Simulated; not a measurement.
# AlN (P6_3mc): notebook, part 2 of 2

Earlier steps stand in the parts before.

## 6. Single point, RPBE+D3(BJ), 10.24 Å³/atom (volume scaled by 0.98)

Contents of input.yaml:

```yaml
crystal:
  lattice:
    - [3.092106753, 0.0, 0.0]
    - [-1.5460533765, 2.6778429994, 0.0]
    - [0.0, 0.0, 4.9475694625]
  atoms:
    - { symbol: Al, position: [0.6666666667, 0.3333333333, 0.5] }
    - { symbol: Al, position: [0.3333333333, 0.6666666667, 0.0] }
    - { symbol: "N", position: [0.6666666667, 0.3333333333, 0.88] }
    - { symbol: "N", position: [0.3333333333, 0.6666666667, 0.38] }
hamiltonian:
  xc: rpbe
  pseudopotentials: { kind: paw }
  dispersion: d3bj
kpoints:
  mp_grid: { grid: [10, 10, 6] }
scf:
  occupations: { method: fermi_dirac, width: 0.05 }
output:
  forces: true
  stress: true
  eigenvalues: true
```

Potentials or basis: built-in PAW.

On the command line:

```sh
$ dft run input.yaml --threads 2 --pin off --max-ram 5120MiB --backend cpu --events-out ev --progress --plain --runs-dir out
```

Wall time 0.8 s (2 threads of Intel Xeon 6975P-C (Granite Rapids), shared host); peak memory 0.37 GiB.

It converged, with:

| Quantity | Value |
| --- | --- |
| Free energy | -1861.7857 eV |
| Pressure | -10.0 GPa |
| Largest force | 0.168 eV/Å |
| Band gap on the k mesh | 4.42 eV, direct |

Caveat: the pressure holds a Pulay correction of +0.4 GPa for the finite cutoff; the PAW data sets come from PBE, with cores solved anew for the run's functional, which leaves a small shift of forces and pressure.

## 7. Single point, RPBE+D3(BJ), 10.45 Å³/atom

Edit input.yaml of step 6 so:

```diff
@@ -2,5 +2,5 @@
   lattice:
-    - [3.092106753, 0.0, 0.0]
-    - [-1.5460533765, 2.6778429994, 0.0]
-    - [0.0, 0.0, 4.9475694625]
+    - [3.113, 0.0, 0.0]
+    - [-1.5565, 2.695937082, 0.0]
+    - [0.0, 0.0, 4.981]
   atoms:
```

On the command line:

```sh
$ dft run input.yaml --threads 2 --pin off --max-ram 5120MiB --backend cpu --events-out ev --progress --plain --runs-dir out
```

It took 0.81 s on 2 threads of Intel Xeon 6975P-C (Granite Rapids), shared host; peak memory 0.37 GiB.

Results (log left out):

| Quantity | Value |
| --- | --- |
| Free energy | -1861.7239 eV |
| Pressure | -13.7 GPa |
| Largest force | 0.152 eV/Å |
| Band gap on the k mesh | 4.25 eV, direct |

Caveat: the pressure holds a Pulay correction of +0.4 GPa for the finite cutoff; the PAW data sets come from PBE, with cores solved anew for the run's functional, which leaves a small shift of forces and pressure.

## 8. Single point, RPBE+D3(BJ), 10.66 Å³/atom (volume scaled by 1.02)

Edit input.yaml of step 7 so:

```diff
@@ -2,5 +2,5 @@
   lattice:
-    - [3.113, 0.0, 0.0]
-    - [-1.5565, 2.695937082, 0.0]
-    - [0.0, 0.0, 4.981]
+    - [3.1336164949, 0.0, 0.0]
+    - [-1.5668082474, 2.7137914903, 0.0]
+    - [0.0, 0.0, 5.0139877163]
   atoms:
@@ -22 +22,5 @@
   eigenvalues: true
+  write_density: true
+  write_potential: true
+  elf: true
+  volumetric_format: npy
```

On the command line:

```sh
$ dft run input.yaml --threads 2 --pin off --max-ram 5120MiB --backend cpu --events-out ev --progress --plain --runs-dir out
```

Wall time 1.1 s (2 threads of Intel Xeon 6975P-C (Granite Rapids), shared host); peak memory 0.37 GiB.

The run converged. Its results:

```yaml
Free_energy: -1861.6438 eV
Pressure: -17.0 GPa
Largest_force: 0.138 eV/Å
Band_gap_on_the_k_mesh: 4.08 eV, direct
```

Caveat: the pressure holds a Pulay correction of +0.4 GPa for the finite cutoff; the PAW data sets come from PBE, with cores solved anew for the run's functional, which leaves a small shift of forces and pressure.

## 9. Single point, RPBE+D3(BJ), 10.87 Å³/atom (volume scaled by 1.04)

Edit input.yaml of step 8 so:

```diff
@@ -2,5 +2,5 @@
   lattice:
-    - [3.1336164949, 0.0, 0.0]
-    - [-1.5668082474, 2.7137914903, 0.0]
-    - [0.0, 0.0, 5.0139877163]
+    - [3.1539652241, 0.0, 0.0]
+    - [-1.576982612, 2.7314140067, 0.0]
+    - [0.0, 0.0, 5.0465469904]
   atoms:
@@ -22,5 +22 @@
   eigenvalues: true
-  write_density: true
-  write_potential: true
-  elf: true
-  volumetric_format: npy
```

Potentials or basis: built-in PAW.

On the command line:

```sh
$ dft run input.yaml --threads 2 --pin off --max-ram 5120MiB --backend cpu --events-out ev --progress --plain --runs-dir out
```

Run time: 0.86 s. Hardware: 2 threads of Intel Xeon 6975P-C (Granite Rapids), shared host; peak memory 0.37 GiB.

Results (log left out):

```yaml
Free_energy: -1861.5473 eV
Pressure: -20.0 GPa
Largest_force: 0.124 eV/Å
Band_gap_on_the_k_mesh: 3.91 eV, direct
```

Caveat: the pressure holds a Pulay correction of +0.4 GPa for the finite cutoff; the PAW data sets come from PBE, with cores solved anew for the run's functional, which leaves a small shift of forces and pressure.

## 10. Single point, RPBE+D3(BJ), 11.08 Å³/atom (volume scaled by 1.06)

Edit input.yaml of step 9 so:

```diff
@@ -2,5 +2,5 @@
   lattice:
-    - [3.1539652241, 0.0, 0.0]
-    - [-1.576982612, 2.7314140067, 0.0]
-    - [0.0, 0.0, 5.0465469904]
+    - [3.1740547162, 0.0, 0.0]
+    - [-1.5870273581, 2.7488120173, 0.0]
+    - [0.0, 0.0, 5.0786914685]
   atoms:
```

On the command line:

```sh
$ dft run input.yaml --threads 2 --pin off --max-ram 5120MiB --backend cpu --events-out ev --progress --plain --runs-dir out
```

Wall time 0.83 s (2 threads of Intel Xeon 6975P-C (Granite Rapids), shared host); peak memory 0.37 GiB.

Results (log left out):

| Property | Result |
| --- | --- |
| Free energy | -1861.4361 eV |
| Pressure | -22.6 GPa |
| Largest force | 0.111 eV/Å |
| Band gap on the k mesh | 3.75 eV, direct |

Caveat: the pressure holds a Pulay correction of +0.4 GPa for the finite cutoff; the PAW data sets come from PBE, with cores solved anew for the run's functional, which leaves a small shift of forces and pressure.

## 11. Equation of state, RPBE+D3(BJ)

No new run: the results of the series are fitted here.

What came out:

* Equilibrium volume: 9.77 Å³/atom (rough: see the caveat)
* Bulk modulus at fixed shape and positions: 231 GPa (rough)

Energy against volume, from the lowest point:
| volume (Å³/atom) | energy (meV/atom) |
| --- | --- |
| 9.824 | 0.00 |
| 10.033 | 4.74 |
| 10.242 | 15.11 |
| 10.451 | 30.57 |
| 10.660 | 50.57 |
| 10.869 | 74.69 |
| 11.078 | 102.50 |

Caveat: the potentials were made for another functional, which shifts forces and pressure; the minimum lies near or beyond the end of the volumes run; the cell was scaled at fixed shape and fractional positions, which overstates the stiffness of a crystal with free parameters, most of all of layers and chains.

## 12. The runs side by side

| task | level | smearing | points for each segment of the path | gap on the mesh (eV) |
| --- | --- | --- | --- | --- |
| band structure | LDA | fermi-dirac 0.05 eV | 14 | 4.24 |
| Born charges and dielectric tensor | PBE | fixed | - | 4.21 |
| equation of state | RPBE+D3(BJ) | fermi-dirac 0.05 eV | - | - |

Alike in all rows: potentials or basis built-in PAW; no spin polarisation; cell as given; k mesh 10 × 10 × 6; cutoff (eV) 420.

Caveats: the PAW data sets come from PBE, with cores solved anew for the run's functional, which leaves a small shift of forces and pressure (some runs); the potentials were made for another functional, which shifts forces and pressure (some runs); the minimum lies near or beyond the end of the volumes run (some runs); the cell was scaled at fixed shape and fractional positions, which overstates the stiffness of a crystal with free parameters, most of all of layers and chains (some runs).

Total energies depend on the potentials used, so only differences within one code and one set of settings carry meaning.

## 13. Comparison with measurements

Step 2. Measured gap of AlN: 6.0343 eV (an exciton energy, a little under the gap; 0 K; quoted in “Structural and optical properties of self-assembled AlN nanowires grown on SiO2/Si substrates by molecular beam epitaxy”, 2024, arxiv:2402.00216). This calculation gives 4.24 eV (-1.80 eV). 2 values of this kind are on record (6.034 to 6.0343 eV); this one was drawn at random. The value is that of LDA, without temperature or zero-point motion. Semilocal functionals fall short of measured gaps as a rule.

Step 3. A measured gap of AlN is 6.034 eV (an exciton energy, a little under the gap; 10 K; quoted in “Self-assembly of well-separated AlN nanowires directly on sputtered metallic TiN films”, 2019, arxiv:1910.07391); the calculated 4.21 eV misses it by -1.82 eV. 2 values of this kind are on record (6.034 to 6.0343 eV); this one was drawn at random. The value is that of PBE on a finite k mesh, which can miss the band edges, without temperature or zero-point motion. Semilocal functionals fall short of measured gaps as a rule.
